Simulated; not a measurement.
# Ti3InC: a trial structure relaxed

Aim: relax Ti3InC from this start, structure listed in a database for this formula (Pm-3m, No. 221), and see where it ends.

Computed with an electronic-structure code (DFT PBE, scalar-relativistic, plane waves, PAW, unless a step's input says otherwise).

## (1) The starting structure

It takes space group Pm-3m (No. 221, cubic). The conventional cell has a = 4.236 Å, b = 4.236 Å, c = 4.236 Å, α = 90.00°, β = 90.00°, γ = 90.00°. Around Ti (site symmetry 4/mmm) lie 2 C at 2.12 Å. In (site symmetry m-3m) is surrounded by 12 Ti at 2.99 Å. C (site symmetry m-3m) has 6 Ti at 2.12 Å in its first shell of neighbours.

Coordinates:

```
Ti In C
1.0
     4.23556    0.00000    0.00000
     0.00000    4.23556    0.00000
     0.00000    0.00000    4.23556
Ti In C
3 1 1
Direct
  0.50000 0.50000 0.00000
  0.50000 0.00000 0.50000
  0.00000 0.50000 0.50000
  0.00000 0.00000 0.00000
  0.50000 0.50000 0.50000
```

## (2) A first look at the start

input.yaml

```yaml
crystal:
  lattice:
    - [4.23556108, 0.0, 0.0]
    - [0.0, 4.23556108, 0.0]
    - [0.0, 0.0, 4.23556108]
  atoms:
    - { symbol: Ti, position: [0.5, 0.5, 0.0] }
    - { symbol: Ti, position: [0.5, 0.0, 0.5] }
    - { symbol: Ti, position: [0.0, 0.5, 0.5] }
    - { symbol: In, position: [0.0, 0.0, 0.0] }
    - { symbol: C, position: [0.5, 0.5, 0.5] }
basis:
  ecutwfc: 420
kpoints:
  mp_grid: { grid: [4, 4, 4] }
hamiltonian:
  xc: pbe
scf:
  occupations: { method: gaussian, width: 0.1 }
  lower_state_search: "off"
output:
  forces: true
  stress: true
  eigenvalues: true
```

Run with:

```
$ dft run input.yaml --threads 1 --pin off --max-ram 2560MiB --backend cpu --events-out ev --progress --plain --runs-dir out
```

The log of the run, shortened:

```text
[...]
SCF converged after 6 iterations
Free energy (F): -13350.593385 eV
[...]
E sigma→0 (E₀):  -13350.581547 eV
Entropy (-TS):   -0.023677 eV (-4.735 meV/atom)
Fermi energy:    13.943960 eV
[...]
--- Forces (eV/Å), atoms counted from 1 ---
  atom   1  Ti     0.00000000    -0.00000000     0.00000000
  atom   2  Ti     0.00000000    -0.00000000    -0.00000000
  atom   3  Ti     0.00000000     0.00000000     0.00000000
  atom   4  In    -0.00000000     0.00000000     0.00000000
  atom   5  C      0.00000000    -0.00000000     0.00000000
[...]
--- Stress (GPa, compression-positive) ---
        1.147356       0.000000       0.000000
        0.000000       1.147356       0.000000
        0.000000       0.000000       1.147356
  P = ⅓ Tr σ = 1.1474 GPa (11.474 kbar)
--- Band table (eV; the first three rows and the last of 10) ---
[...]
```

Run time: 1.6 s. Hardware: 1 thread of Arm Neoverse V2, shared host; peak memory 0.33 GiB.

From the probe: pressure 1.1 GPa, largest force 0.00 eV/Å, gap on this mesh none (metal). The gap decides the next run's mesh: 10×10×10 points.

## (3) The relaxation

input.yaml, as its differences from that of step 2:

```diff
@@ -14,3 +14,3 @@
 kpoints:
-  mp_grid: { grid: [4, 4, 4] }
+  mp_grid: { grid: [10, 10, 10] }
 hamiltonian:
@@ -19,3 +19,2 @@
   occupations: { method: gaussian, width: 0.1 }
-  lower_state_search: "off"
 output:
@@ -24 +23,6 @@
   eigenvalues: true
+relax:
+  adjacent_minimum: "off"
+  f_tol: 0.01
+  max_steps: 80
+  cell: { stress_tol: 0.05 }
```

Run with:

```
$ dft run input.yaml --threads 1 --pin off --max-ram 2560MiB --backend cpu --events-out ev --progress --plain --runs-dir out
```

The log of the run:

```text
Warning: RAYON_NUM_THREADS=1 ignored (pool sized by the plan → 1); use --threads N
Engine: dft, aarch64-unknown-linux-gnu
Pseudopotentials: kind: paw
Pseudopotential: Ti, paw, valence charge 12, recommended cutoff 420 eV (normal), Ti.paw
Pseudopotential: In, paw, valence charge 13, recommended cutoff 420 eV (normal), In.paw
Pseudopotential: C, paw, valence charge 4, recommended cutoff 420 eV (normal), C.paw
Functional definition: PBE
  parameter kappa = 0.804
  parameter beta = 0.06672455060314922
  exchange = pbe_x(kappa = kappa, mu = beta*pi^2/3)
  correlation = pbe_c(beta = beta)
Crystal: 5 atoms, lattice volume = 75.986 Å³
Basis set: ecut = 420 eV, 1503 PW (Γ), exchange–correlation on 60×60×60 points (8 copies of the dense FFT grid, shifted against one another)
Bands: 32, of which v1, the nominal top of the filled ones, is band 27 counted from 1 (26 counted from 0)
Symmetry: 48 space group operations
Space group: Pm-3m (ITA 221), of the structure as read, at distance tolerance 4.2e-5 Å
k-points: 56 of 1000
Non-local potential: Ti, projectors of the file, l = 0: 3, l = 1: 2, l = 2: 3, l = 3: 1
Non-local potential: In, projectors of the file, l = 0: 2, l = 1: 2, l = 2: 2, l = 3: 2
Non-local potential: C, projectors of the file, l = 0: 2, l = 1: 2, l = 2: 1
PAW form: soft (Blöchl's): semilocal exchange-correlation on the pseudo side does not see the compensation charge
PAW one-centre angular grid: Ti, 590 points (default); XC on 64 Gauss nodes
PAW one-centre angular grid: In, 590 points (default); XC on 64 Gauss nodes
PAW one-centre angular grid: C, 110 points (default); XC on 64 Gauss nodes
Initial density: superposition of atomic densities (neutral atoms: chi_scale 0, normalization atom), corrected by the library's trained network
Initial wavefunctions: pseudopotential atomic-orbital guess
Functional: x = pbe(κ = 0.804, μ = 0.2195149727645171), c = pbe(β = 0.06672455060314922)
SCF iter   1: F=—  HF=-13350.607621 eV  |F-HF|=—  |Δ(HF+E_count)|=         —  Δρ=6.50e-3  dr2=4.38e-2  ethr=1.77e-3  ⟨swp⟩=4.6  Hψ=7073  notcnv=0
preconditioner: auto → Kerker (q_TF=auto, 2.569 Å⁻¹)  [metal: Δε(μ)=0.011 eV  Ē_g=8.286 eV  σ=0.100 eV  W_gap=0.06  n_scr=18 (ndim 8)  ℏωp=22.9 eV  f_vac=0.000  D(μ)=3.40/eV (n_scr^D=26)]
SCF iter   2: F=—  HF=-13350.598778 eV  |F-HF|=—  |Δ(HF+E_count)|=   8.84e-3  Δρ=2.46e-3  dr2=6.15e-3  ethr=8.26e-5  ⟨swp⟩=2.0  Hψ=2459  notcnv=0  defer=1
SCF iter   3: F=—  HF=-13350.597533 eV  |F-HF|=—  |Δ(HF+E_count)|=   1.25e-3  Δρ=7.96e-4  dr2=6.82e-4  ethr=1.16e-5  ⟨swp⟩=2.0  Hψ=2020  notcnv=0  defer=3
SCF iter   4: F=—  HF=-13350.597396 eV  |F-HF|=—  |Δ(HF+E_count)|=   1.37e-4  Δρ=2.41e-4  dr2=6.49e-5  ethr=1.29e-6  ⟨swp⟩=2.0  Hψ=2088  notcnv=0  defer=3
SCF iter   5: F=—  HF=-13350.597140 eV  |F-HF|=—  |Δ(HF+E_count)|=   2.56e-4  Δρ=5.60e-5  dr2=2.05e-6  ethr=1.22e-7  ⟨swp⟩=2.0  Hψ=2229  notcnv=0  defer=3
SCF iter   6: F=-13350.597140 eV  HF=-13350.597140 eV  |F-HF|=2.22e-8  |Δ(HF+E_count)|=   8.21e-8  Δρ=9.93e-6  dr2=7.45e-8  ethr=1.89e-10  ⟨swp⟩=5.6  Hψ=7759  notcnv=0
SCF 1 converged in 6 iterations: F = -13350.597140 eV  dr2 = 7.45e-8
relax step   1: F+E_penalty+E_count = -13350.59713990 eV  Δ(F+E_penalty+E_count) = +0.000e0 eV  max|allowed force component| = 2.556e-29 eV/Å  Δτ_max = 0.0000 Å  P = +1.123 GPa  Ω = 75.986 Å³  (6 SCF iters, dr2 threshold 1.00e-7 eV, accepted)
Crystal: 5 atoms, lattice volume = 76.718 Å³
Initial density: handed on by an earlier stage of this run
Initial wavefunctions: those handed on with the density
iter 1 solved again at ethr=6.63e-6 eV; its pass at ethr=3.10e-3 eV (dr2=3.51e-3 eV) is discarded
SCF iter   1: F=—  HF=-13350.599631 eV  |F-HF|=—  |Δ(HF+E_count)|=         —  Δρ=1.54e-3  dr2=3.65e-3  ethr=6.63e-6  ⟨swp⟩=2.4  Hψ=9718  notcnv=0
preconditioner: auto → Kerker (q_TF=auto, 2.565 Å⁻¹)  [metal: Δε(μ)=0.008 eV  Ē_g=8.295 eV  σ=0.100 eV  W_gap=0.05  n_scr=26 (ndim 8)  ℏωp=22.8 eV  f_vac=0.000  D(μ)=3.43/eV (n_scr^D=26)]
SCF iter   2: F=—  HF=-13350.598971 eV  |F-HF|=—  |Δ(HF+E_count)|=   6.61e-4  Δρ=5.23e-4  dr2=6.42e-4  ethr=6.63e-6  ⟨swp⟩=2.0  Hψ=2135  notcnv=0
SCF iter   3: F=—  HF=-13350.598826 eV  |F-HF|=—  |Δ(HF+E_count)|=   1.44e-4  Δρ=1.83e-4  dr2=7.24e-5  ethr=1.21e-6  ⟨swp⟩=2.0  Hψ=2238  notcnv=0
SCF iter   4: F=—  HF=-13350.598566 eV  |F-HF|=—  |Δ(HF+E_count)|=   2.61e-4  Δρ=7.06e-5  dr2=8.15e-6  ethr=1.37e-7  ⟨swp⟩=2.0  Hψ=2226  notcnv=0
iter 5 did not close the SCF: its close was put off for the readings that it lacked (scf_convergence_deferred on its scf_iter line)
SCF iter   5: F=-13350.598563 eV  HF=-13350.598563 eV  |F-HF|=8.32e-8  |Δ(HF+E_count)|=   2.78e-6  Δρ=1.73e-5  dr2=1.94e-7  ethr=1.54e-8  ⟨swp⟩=2.0  Hψ=2265  notcnv=0
SCF iter   6: F=-13350.598563 eV  HF=-13350.598563 eV  |F-HF|=2.97e-9  |Δ(HF+E_count)|=   1.59e-8  Δρ=3.29e-6  dr2=7.38e-9  ethr=3.67e-10  ⟨swp⟩=2.0  Hψ=6690  notcnv=0
SCF 2 converged in 6 iterations: F = -13350.598563 eV  dr2 = 7.38e-9
relax step   2: F+E_penalty+E_count = -13350.59856307 eV  Δ(F+E_penalty+E_count) = -1.423e-3 eV  max|allowed force component| = 9.782e-30 eV/Å  Δτ_max = 0.0000 Å  P = -0.307 GPa  Ω = 76.718 Å³  energy of the carried Pulay correction = -4.128e-4 eV  (6 SCF iters, dr2 threshold 5.00e-7 eV, accepted)
Crystal: 5 atoms, lattice volume = 76.559 Å³
iter 1 solved again at ethr=3.10e-7 eV; its pass at ethr=3.10e-3 eV (dr2=1.64e-4 eV) is discarded
SCF iter   1: F=—  HF=-13350.599084 eV  |F-HF|=—  |Δ(HF+E_count)|=         —  Δρ=3.35e-4  dr2=1.70e-4  ethr=3.10e-7  ⟨swp⟩=2.6  Hψ=9732  notcnv=0
preconditioner: auto → Kerker (q_TF=auto, 2.566 Å⁻¹)  [metal: Δε(μ)=0.012 eV  Ē_g=8.294 eV  σ=0.100 eV  W_gap=0.07  n_scr=26 (ndim 8)  ℏωp=22.9 eV  f_vac=0.000  D(μ)=3.42/eV (n_scr^D=26)]
SCF iter   2: F=—  HF=-13350.598814 eV  |F-HF|=—  |Δ(HF+E_count)|=   2.70e-4  Δρ=1.11e-4  dr2=2.88e-5  ethr=3.10e-7  ⟨swp⟩=2.0  Hψ=2142  notcnv=0
SCF iter   3: F=—  HF=-13350.598807 eV  |F-HF|=—  |Δ(HF+E_count)|=   6.38e-6  Δρ=3.97e-5  dr2=3.43e-6  ethr=5.44e-8  ⟨swp⟩=2.0  Hψ=2238  notcnv=0
SCF iter   4: F=—  HF=-13350.598806 eV  |F-HF|=—  |Δ(HF+E_count)|=   1.07e-6  Δρ=1.55e-5  dr2=3.74e-7  ethr=6.47e-9  ⟨swp⟩=2.0  Hψ=2222  notcnv=0
iter 5 did not close the SCF: its close was put off for the readings that it lacked (scf_convergence_deferred on its scf_iter line)
SCF iter   5: F=-13350.598806 eV  HF=-13350.598806 eV  |F-HF|=3.73e-9  |Δ(HF+E_count)|=   1.28e-7  Δρ=3.72e-6  dr2=8.88e-9  ethr=7.06e-10  ⟨swp⟩=2.0  Hψ=2289  notcnv=0
SCF iter   6: F=-13350.598806 eV  HF=-13350.598806 eV  |F-HF|=8.37e-11  |Δ(HF+E_count)|=  1.02e-10  Δρ=6.45e-7  dr2=2.78e-10  ethr=1.67e-11  ⟨swp⟩=1.5  Hψ=5457  notcnv=0
SCF 3 converged in 6 iterations: F = -13350.598806 eV  dr2 = 2.78e-10
relax step   3: F+E_penalty+E_count = -13350.59880612 eV  Δ(F+E_penalty+E_count) = -2.430e-4 eV  max|allowed force component| = 1.136e-29 eV/Å  Δτ_max = 0.0000 Å  P = -0.004 GPa  Ω = 76.559 Å³  energy of the carried Pulay correction = -3.238e-4 eV  (6 SCF iters, dr2 threshold 2.36e-7 eV, accepted)
Initial wavefunctions: pseudopotential atomic-orbital guess (no wavefunctions were taken with the density)
iter 1 solved again at ethr=6.09e-9 eV; its pass at ethr=3.10e-3 eV (dr2=3.23e-6 eV) is discarded
SCF iter   1: F=—  HF=-13350.599370 eV  |F-HF|=—  |Δ(HF+E_count)|=         —  Δρ=7.46e-5  dr2=1.75e-7  ethr=6.09e-9  ⟨swp⟩=4.1  Hψ=13021  notcnv=0
preconditioner: auto → Kerker (q_TF=auto, 2.566 Å⁻¹)  [metal: Δε(μ)=0.012 eV  Ē_g=8.295 eV  σ=0.100 eV  W_gap=0.07  n_scr=26 (ndim 8)  ℏωp=22.9 eV  f_vac=0.000  D(μ)=3.42/eV (n_scr^D=26)]
SCF iter   2: F=—  HF=-13350.599141 eV  |F-HF|=—  |Δ(HF+E_count)|=   2.29e-4  Δρ=3.75e-5  dr2=3.75e-8  ethr=3.30e-10  ⟨swp⟩=2.1  Hψ=3271  notcnv=0
SCF iter   3: F=—  HF=-13350.599144 eV  |F-HF|=—  |Δ(HF+E_count)|=   2.84e-6  Δρ=1.24e-5  dr2=3.95e-9  ethr=7.08e-11  ⟨swp⟩=2.0  Hψ=2042  notcnv=0
iter 4 did not close the SCF: its close was put off for the readings that it lacked (scf_convergence_deferred on its scf_iter line)
SCF iter   4: F=-13350.599144 eV  HF=-13350.599144 eV  |F-HF|=1.38e-10  |Δ(HF+E_count)|=   3.42e-7  Δρ=5.06e-7  dr2=4.49e-11  ethr=7.45e-12  ⟨swp⟩=2.1  Hψ=2328  notcnv=0
iter 5 did not close the SCF: its close was put off for the readings that it lacked (scf_convergence_deferred on its scf_iter line)
SCF iter   5: F=-13350.599144 eV  HF=-13350.599144 eV  |F-HF|=1.46e-11  |Δ(HF+E_count)|=  1.27e-10  Δρ=1.73e-7  dr2=1.16e-11  ethr=1.00e-12  ⟨swp⟩=1.0  Hψ=1792  notcnv=0
iter 6 did not close the SCF: its close was put off for the readings that it lacked (scf_convergence_deferred on its scf_iter line)
SCF iter   6: F=-13350.599144 eV  HF=-13350.599144 eV  |F-HF|=1.82e-12  |Δ(HF+E_count)|=  1.82e-11  Δρ=2.80e-8  dr2=3.76e-13  ethr=1.00e-12  ⟨swp⟩=1.0  Hψ=1792  notcnv=0
iter 7 did not close the SCF: its close was put off for the readings that it lacked (scf_convergence_deferred on its scf_iter line)
SCF iter   7: F=-13350.599144 eV  HF=-13350.599144 eV  |F-HF|=1.82e-12  |Δ(HF+E_count)|=    0.00e0  Δρ=6.70e-9  dr2=3.65e-14  ethr=1.00e-12  ⟨swp⟩=1.0  Hψ=1792  notcnv=0
SCF iter   8: F=-13350.599144 eV  HF=-13350.599144 eV  |F-HF|=5.46e-12  |Δ(HF+E_count)|=  3.64e-12  Δρ=1.82e-9  dr2=4.60e-15  ethr=1.00e-12  ⟨swp⟩=1.2  Hψ=3822  notcnv=0
SCF 4 converged in 8 iterations: F = -13350.599144 eV  dr2 = 4.60e-15
relax step   4: F+E_penalty+E_count = -13350.59914436 eV  Δ(F+E_penalty+E_count) = -3.382e-4 eV  max|allowed force component| = 2.682e-30 eV/Å  Δτ_max = 0.0000 Å  P = -0.001 GPa  Ω = 76.559 Å³  stress off target by 1.14e-3 GPa  SCF on the basis re-selected at this cell (its energy is not comparable with the rows above)  (8 SCF iters)
basis re-selected at this cell: Δ(F+E_penalty+E_count) = -3.382e-4 eV, ΔP = +0.002 GPa vs the last step (what re-selecting the basis moved, of the pressure what is left beyond the Pulay correction that the steps carried, after the strain that the cell walked since its last selection, with what the two solves' SCF thresholds leave and, on support functions, any second-order correction that the steps lacked; it is no measure of the basis error at this ecutwfc). This SCF's stress stands 1.14e-3 GPa from its target on what of the cell is left free (relax.cell.stress_tol is 5.00e-2 GPa) and its largest allowed force component is 2.68e-30 eV/Å (relax.f_tol is 1.00e-2 eV/Å): within both
SCF converged after 8 iterations
Free energy (F): -13350.599144 eV
Harris-Foulkes:  -13350.599144 eV  (|F-HF|=5.46e-12)
Internal energy: -13350.582028 eV  (E = F + TS)
E sigma→0 (E₀):  -13350.590586 eV
Entropy (-TS):   -0.017116 eV (-3.423 meV/atom)
Fermi energy:    13.833435 eV
--- Per-component energies (eV) ---
  E_band       = -419.321793
  E_kinetic    = 1151.933314
  E_local      = -3421.037685  (includes V_loc(G=0)·N_el)
  E_nonlocal   = 415.339411
  E_hartree    = 1392.055346
  E_xc         = -558.875325
  E_vxc        = -529.059337  (∫ρ·V_xc dr)
  E_paw        = -7395.502628  (= ΣΔE_a)
  E_vpaw       = -820.608577  (= ΣTr[D̂ρ^β])
  E_aug_tail   = 0.000390  (compensation charges beyond the density's cutoff)
  E_ewald      = -4934.494851
  E_smearing   = -0.017116  (= −TS)
  E_closure    = 0.000000  (closes the sum)
  Σ components = -13350.599144   (vs F -13350.599144, Δ=0.00e0)
--- Forces (eV/Å), atoms counted from 1 ---
  atom   1  Ti     0.00000000    -0.00000000    -0.00000000
  atom   2  Ti     0.00000000     0.00000000     0.00000000
  atom   3  Ti     0.00000000     0.00000000     0.00000000
  atom   4  In    -0.00000000     0.00000000     0.00000000
  atom   5  C      0.00000000     0.00000000    -0.00000000
  max |Σ_I F_I| component: 1.01e-29 eV/Å
--- Stress (GPa, compression-positive) ---
       -0.001145      -0.000000      -0.000000
       -0.000000      -0.001145      -0.000000
       -0.000000      -0.000000      -0.001145
  P = ⅓ Tr σ = -0.0011 GPa (-0.011 kbar)
--- Band table (eV; the first three rows and the last of 56) ---
  k-point 0: bands = ["-43.2004", "-43.1115", "-43.1115", "-19.6171", "-19.6171", "-19.6171", "-19.4265", "-19.4265", "-19.4265", "-19.2466", "-19.2466", "-19.2466", "-0.4041", "-0.4041", "-0.3891", "-0.3891", "-0.3891", "2.1273", "6.4014", "11.7861", "11.7861", "11.7861", "12.3881", "12.3881", "12.5143", "12.5143", "12.5143", "15.2166", "15.2166", "15.2166", "15.8129", "15.8129"]
  k-point 1: bands = ["-43.1984", "-43.1134", "-43.1115", "-19.6121", "-19.6121", "-19.6098", "-19.4280", "-19.4280", "-19.4271", "-19.2560", "-19.2502", "-19.2502", "-0.4022", "-0.3980", "-0.3887", "-0.3878", "-0.3878", "2.1903", "6.4586", "11.4041", "11.7155", "11.7155", "12.4457", "12.4633", "12.5154", "12.5154", "12.5366", "15.1166", "15.1166", "15.1730", "15.2002", "15.8122"]
  k-point 2: bands = ["-43.1929", "-43.1189", "-43.1114", "-19.5981", "-19.5981", "-19.5886", "-19.4328", "-19.4328", "-19.4288", "-19.2826", "-19.2598", "-19.2598", "-0.3974", "-0.3876", "-0.3846", "-0.3846", "-0.3822", "2.3651", "6.6123", "10.7257", "11.5616", "11.5616", "12.2111", "12.4789", "12.4789", "12.5983", "12.6795", "14.5963", "15.0291", "15.0291", "15.0565", "15.8046"]
  k-point 55: bands = ["-43.1407", "-43.1407", "-43.1407", "-19.7526", "-19.6070", "-19.6070", "-19.6070", "-19.3151", "-19.3151", "-19.3151", "-19.1991", "-19.1991", "-0.4158", "-0.4158", "-0.4158", "-0.3116", "-0.3116", "4.5075", "8.1194", "8.7875", "8.7875", "8.7875", "12.1465", "12.1465", "12.1465", "14.1268", "14.1268", "14.1268", "14.1723", "14.1723", "14.1723", "15.6131"]
--- Relaxed structure (3 steps of the walk, 3 accepted, 1 SCFs on fresh bases) ---
  F+E_penalty+E_count = -13350.59914436 eV   max|allowed force component| = 2.682e-30 eV/Å   (the final SCF, on the basis selected at the relaxed cell)
  cell:  # Å, volume = 76.5592 Å³
    - [4.246187101889118, -2.5679065925163143e-34, 0.0]
    - [-2.5679065925163143e-34, 4.246187101889118, 3.209883240645393e-35]
    - [3.209883240645393e-35, 3.209883240645393e-35, 4.246187101889118]
  atoms:
    - { symbol: Ti, position: [0.5, 0.5, -1.0657143698084888e-37] }
    - { symbol: Ti, position: [0.5, -3.3747621711722356e-37, 0.5] }
    - { symbol: Ti, position: [1.4298334461906578e-36, 0.5, 0.5] }
    - { symbol: In, position: [-2.485186704143003e-36, 6.098254449364943e-37, 4.854921017930315e-37] }
    - { symbol: C, position: [0.5, 0.5, 0.5] }
```

Wall time 33 s (1 thread of Arm Neoverse V2, shared host); peak memory 0.42 GiB.

The steps of the relaxation:

```csv
step,E - E(step 1) (eV/cell),largest force component (eV/Å),pressure (GPa),volume (Å³)
1,0.0000,0.0000,1.12,75.99
2,-0.0014,0.0000,-0.31,76.72
3,-0.0017,0.0000,0.00,76.56
4,-0.0020,0.0000,0.00,76.56
```

Step 1 is the start. Step 4 repeats the geometry before it on a plane-wave basis chosen anew for that cell, so its energy need not be comparable with the rows above.

|  | before | after | change |
| --- | --- | --- | --- |
| a (Å) | 4.236 | 4.246 | +0.3 % |
| b (Å) | 4.236 | 4.246 | +0.3 % |
| c (Å) | 4.236 | 4.246 | +0.3 % |
| volume (Å³/atom) | 15.20 | 15.31 | +0.8 % |
| shortest distance (Å) | 2.118 | 2.123 | +0.3 % |
| space group (0.01 Å) | Pm-3m | Pm-3m | same |

The run keeps the 48 symmetry operations of the start, so it could not have lowered the symmetry.

## (4) Changing settings: ecutwfc 33.1 Ry

input.yaml

```yaml
crystal:
  lattice:
    - [4.2461871019, 0.0, 0.0]
    - [0.0, 4.2461871019, 0.0]
    - [0.0, 0.0, 4.2461871019]
  atoms:
    - { symbol: Ti, position: [0.5, 0.5, 0.0] }
    - { symbol: Ti, position: [0.5, 0.0, 0.5] }
    - { symbol: Ti, position: [0.0, 0.5, 0.5] }
    - { symbol: In, position: [0.0, 0.0, 0.0] }
    - { symbol: C, position: [0.5, 0.5, 0.5] }
basis:
  ecutwfc: "33.1 Ry"
kpoints:
  mp_grid: { grid: [10, 10, 10] }
hamiltonian:
  xc: pbe
scf:
  occupations: { method: gaussian, width: 0.1 }
output:
  forces: true
  eigenvalues: true
  stress: true
```

Run with:

```
$ dft run input.yaml --threads 1 --pin off --max-ram 2560MiB --backend cpu --events-out ev --progress --plain --runs-dir out
```

The log of the run, shortened:

```text
Warning: RAYON_NUM_THREADS=1 ignored (pool sized by the plan → 1); use --threads N
[...]
Pseudopotentials: kind: paw
Pseudopotential: Ti, paw, valence charge 12, recommended cutoff 420 eV (normal), Ti.paw
Pseudopotential: In, paw, valence charge 13, recommended cutoff 420 eV (normal), In.paw
Pseudopotential: C, paw, valence charge 4, recommended cutoff 420 eV (normal), C.paw
Functional definition: PBE
[...]
Crystal: 5 atoms, lattice volume = 76.559 Å³
Basis set: ecut = 450.3484423711014 eV, 1647 PW (Γ), exchange–correlation on 60×60×60 points (8 copies of the dense FFT grid, shifted against one another)
Bands: 32, of which v1, the nominal top of the filled ones, is band 27 counted from 1 (26 counted from 0)
Symmetry: 48 space group operations
Space group: Pm-3m (ITA 221), of the structure as read, at distance tolerance 4.2e-5 Å
k-points: 56 of 1000
[...]
SCF iter   1: F=—  HF=-13350.612748 eV  |F-HF|=—  |Δ(HF+E_count)|=         —  Δρ=6.40e-3  dr2=4.22e-2  ethr=1.77e-3  ⟨swp⟩=4.7  Hψ=7074  notcnv=0
[...]
SCF iter   6: F=-13350.602688 eV  HF=-13350.602688 eV  |F-HF|=1.58e-8  |Δ(HF+E_count)|=   7.28e-8  Δρ=9.59e-6  dr2=6.70e-8  ethr=1.89e-10  ⟨swp⟩=5.6  Hψ=7818  notcnv=0
[...]
SCF converged after 6 iterations
Free energy (F): -13350.602688 eV
[...]
E sigma→0 (E₀):  -13350.594129 eV
Entropy (-TS):   -0.017117 eV (-3.423 meV/atom)
Fermi energy:    13.833193 eV
[...]
--- Forces (eV/Å), atoms counted from 1 ---
  atom   1  Ti     0.00000000    -0.00000000    -0.00000000
  atom   2  Ti     0.00000000    -0.00000000     0.00000000
  atom   3  Ti     0.00000000    -0.00000000    -0.00000000
  atom   4  In    -0.00000000     0.00000000     0.00000000
  atom   5  C      0.00000000     0.00000000     0.00000000
[...]
--- Stress (GPa, compression-positive) ---
       -0.007324       0.000000       0.000000
       -0.000000      -0.007324       0.000000
       -0.000000       0.000000      -0.007324
  P = ⅓ Tr σ = -0.0073 GPa (-0.073 kbar)
--- Band table (eV; the first three rows and the last of 56) ---
[...]
```

Run time: 7.2 s. Hardware: 1 thread of Arm Neoverse V2, shared host; peak memory 0.41 GiB.

| run | ending | energy change | pressure (GPa) | gap (eV) | force (eV/Å) | cycles | time |
| --- | --- | --- | --- | --- | --- | --- | --- |
| step 3 | converged | 0 | 0.0 | 0.00 | 0.00 | - | 33 s |
| variant | converged | -0.7 meV/atom | 0.0 | 0.00 | 0.00 | 6 | 7.2 s |

Changing the cutoff moves the energy by -0.7 meV/atom. More plane waves (450.349 against 420 eV) lower the energy, so the reference carries at least that much basis error.

## (5) Results

Formation energies count from the elements, computed with the same settings in runs not shown here.

| quantity | value |
| --- | --- |
| cell | a = 4.246 Å, b = 4.246 Å, c = 4.246 Å, α = 90.00°, β = 90.00°, γ = 90.00° |
| space group | Pm-3m (No. 221) |
| volume | 15.31 Å³/atom |
| gap on the mesh | none (metal) |
| formation energy from the elements | -0.560 eV/atom |

In words: The space group stayed Pm-3m, and from the first guess the volume went from 15.20 to 15.31 Å³/atom. With -0.56 eV/atom it lies under the elements, which doesn't yet make it stable against other compounds of them.
